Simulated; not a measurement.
## LuNi5: converged, but where?

We look at LuNi5: a measured crystal structure (space group P6/mmm), with 6 atoms per cell. Source: COD entry 1522222, which need not be the ambient phase.

Method: DFT, PBE, PAW, plane waves, scalar-relativistic.

```yaml
crystal:
  lattice:
    - [4.83400138, 0.0, 0.0]
    - [-2.41700069, 4.186368, 0.0]
    - [0.0, 0.0, 3.969]
  atoms:
    - { symbol: Lu, position: [0.0, 0.0, 0.0] }
    - { symbol: Ni, position: [0.5, 0.0, 0.5], spin: 2.0 }
    - { symbol: Ni, position: [0.5, 0.5, 0.5], spin: 2.0 }
    - { symbol: Ni, position: [0.0, 0.5, 0.5], spin: 2.0 }
    - { symbol: Ni, position: [0.33333333, 0.66666667, 0.0], spin: 2.0 }
    - { symbol: Ni, position: [0.66666667, 0.33333333, 0.0], spin: 2.0 }
magnetization:
  spin_polarized: true
hamiltonian:
  xc: pbe
  pseudopotentials: { kind: paw }
basis:
  ecutwfc: 420
kpoints:
  mp_grid: { grid: [6, 6, 6] }
scf:
  occupations: { method: fermi_dirac, width: 0.1 }
  lower_state_search: "off"
output:
  forces: true
  stress: true
```

Launched as:
```sh
dft run input.yaml --threads 2 --pin off --max-ram 5120MiB --backend cpu --events-out ev --progress --plain --runs-dir out
```

Time: 23 s on 2 threads of Intel(R) Xeon(R) Processor @ 2.70GHz, with other jobs on the host, peak memory 0.59 GiB.

The end of the output:

```
SCF converged after 23 iterations
Magnetization: 1.1281 μB (58.0641 up, 56.9359 down)
Absolute magnetization: 1.4158 μB (∫|ρ↑−ρ↓|, with the PAW one-centre terms)
Spin contamination: 0.0222 ħ² per cell (⟨S²⟩ above its minimum at these occupations)
Per-site moments (μB) at R_I (Å): [(-0.0239, 1.1512), (0.2855, 0.9970), (0.2855, 0.9970), (0.2855, 0.9970), (0.2040, 1.0007), (0.2040, 1.0007)]
Free energy (F): -43933.050037 eV
Harris-Foulkes:  -43933.050037 eV  (|F-HF|=1.16e-8)
Internal energy: -43932.816893 eV  (E = F + TS)
E sigma→0 (E₀):  -43932.933465 eV
Entropy (-TS):   -0.233144 eV (-38.857 meV/atom)
Fermi energy:    17.126000 eV
--- Forces (eV/Å), atoms counted from 1 ---
  atom   1  Lu     0.00000000    -0.00000000     0.00000000
  atom   2  Ni     0.00000000     0.00000000     0.00000000
  atom   3  Ni    -0.00000000     0.00000000     0.00000000
  atom   4  Ni     0.00000000    -0.00000000     0.00000000
  atom   5  Ni     0.00000000     0.00000000     0.00000000
  atom   6  Ni    -0.00000000    -0.00000000     0.00000000
--- Stress (GPa, compression-positive) ---
        0.048353       0.000000       0.000000
        0.000000       0.048353       0.000000
        0.000000       0.000000      -0.800263
  P = ⅓ Tr σ = -0.2345 GPa (-2.345 kbar)
```

The mesh is too coarse to rank close states of a metal with certainty: differences of some tens of meV/atom may change, at times in sign.

A small moment in a metal is sensitive to the mesh and the smearing.

Site moments are taken inside atomic spheres and don't add up to the total.

Problem. Has the SCF ended in the lowest solution? If not, by how much is it too high?

Solution. As far as the runs go, yes: it is the lowest of 2 states reached by 16 converged runs, and the next lies 0.8 meV/atom higher (non-magnetic (no spin polarisation), no gap on the k-mesh). That doesn't prove a ground state. States within about 5 meV/atom are too close for this mesh, smearing and search to settle their order. Orders that need a larger cell or non-collinear spins weren't tried. Sign patterns typed on Ni2 Ni3 Ni4 Ni5 Ni6: +++++, +++--, ++--+, +----, 0000+; other orders that fit weren't typed.
